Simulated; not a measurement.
AlCu: what the smearing entropy tells about the Fermi level

Theory: DFT PBE, scalar-relativistic, plane waves, PAW.

```
Al Cu
1.0
     6.03267   -2.05250    0.00000
     6.03267    2.05250    0.00000
    -3.96050    0.00000    5.66604
Al Cu
5 5
Direct
  0.50000 0.50000 0.50000
  0.15500 0.15500 0.85300
  0.84500 0.84500 0.14700
  0.38200 0.38200 0.77700
  0.61800 0.61800 0.22300
  0.00000 0.00000 0.00000
  0.25600 0.25600 0.27200
  0.74400 0.74400 0.72800
  0.10900 0.10900 0.44600
  0.89100 0.89100 0.55400
```

The plane-wave cutoff is 420 eV. The Γ-centred k-mesh is 10×10×10. The spin treatment is unpolarised.

The same metal under several smearings of width σ, on one mesh. F is the free energy, TS the smearing's entropy term for the cell of 10 atoms, and E = F + TS. Gaussian occupations are ½ erfc[(ε − μ)/σ], and N counts both spins.

```tsv
rule	σ (eV)	F − F(narrowest) (meV/atom)	TS (meV/cell)
Fermi–Dirac	0.01	-0.011	0.556
Gaussian	0.02	0.000	0.342
Gaussian	0.1	-0.410	8.939
Gaussian	0.2	-1.866	40.573
Gaussian	0.5	-13.138	276.354
```

Problem. For a density of states N (both spins) that is flat over the smeared range, TS = Nσ²/2 (Gaussian) and (π²/3)Nσ² (Fermi–Dirac). What N does each run give?

Solution.
```
       rule  σ (eV) N (states/eV a cell)
Fermi–Dirac    0.01                  1.69
   Gaussian    0.02                  1.71
   Gaussian     0.1                  1.79
   Gaussian     0.2                  2.03
   Gaussian     0.5                  2.21
```

Equal entropy needs σ_Gauss = π√(2/3) σ_FD = 2.57 σ_FD, so a Fermi–Dirac width acts like a Gaussian one 2.57 times as large. At moderate widths N lies between 1.79 and 2.03. The drift shows structure in the density of states within the smeared window (a rise with width points to a dip at the Fermi level, a fall to a peak or a steep flank), or a mesh too coarse for the narrower widths. At the narrowest widths only the few mesh levels within σ of μ count, so N can scatter there.

Problem. To second order F = E0 − TS/2 and E = E0 + TS/2. How well does E0 = (E + F)/2 undo the smearing?

Solution.
```
       rule  σ (eV) F − E0(narrowest) (meV/atom) (E + F)/2 − E0(narrowest) (meV/atom)
Fermi–Dirac    0.01                         -0.03                                  0.00
   Gaussian    0.02                         -0.02                                  0.00
   Gaussian     0.1                         -0.43                                  0.02
   Gaussian     0.2                         -1.88                                  0.15
   Gaussian     0.5                        -13.15                                  0.66
```

At Gaussian 0.2 eV the free energy is off by -1.88 meV/atom and the mean by 0.15. What remains is of order σ⁴ plus the mesh error of the narrowest run, which is no exact reference. Forces and stress are derivatives of F, not of E0, so they keep the σ² error.

AlCu is metallic here, with a modest density of states at the Fermi level. The apparent N rises from 1.79 through 2.03 to 2.21 states/eV as the Gaussian broadens, which suggests a shallow dip around the Fermi level. The Fermi–Dirac run falls slightly out of order, since its N of 1.69 lies below the 1.71 of the effectively narrower Gaussian, but the difference is too small to carry meaning.

All these values lie below a free-electron estimate for the Al s,p and Cu s electrons in this cell, as expected for a pseudogap. Its probable origin is Hume-Rothery-like scattering of nearly free electrons by the lattice, helped by hybridisation with Cu d states, whose main band is filled and lies well below the Fermi level.

Between the two widest Gaussians, the error of the mean energy grows far more slowly than σ⁴, so the widest window probably reaches beyond the dip, where a low-order expansion fails. Entropy alone cannot separate the two proposed origins; that would need band- and orbital-resolved spectra.

Run times: 5 timed runs behind this (PBE single point; inputs of 10 atoms) needed 63 s to 1.9 min of wall time each (median 89 s), on 2 threads of AMD EPYC 7R13 (Zen 3) or Intel Xeon Platinum 8259CL (Skylake/Cascade Lake). Launch command: `dft run input.yaml --threads 2 --pin off --max-ram 5120MiB --backend cpu --events-out ev --progress --plain --runs-dir out`. The hosts were shared, and the program was a development build.
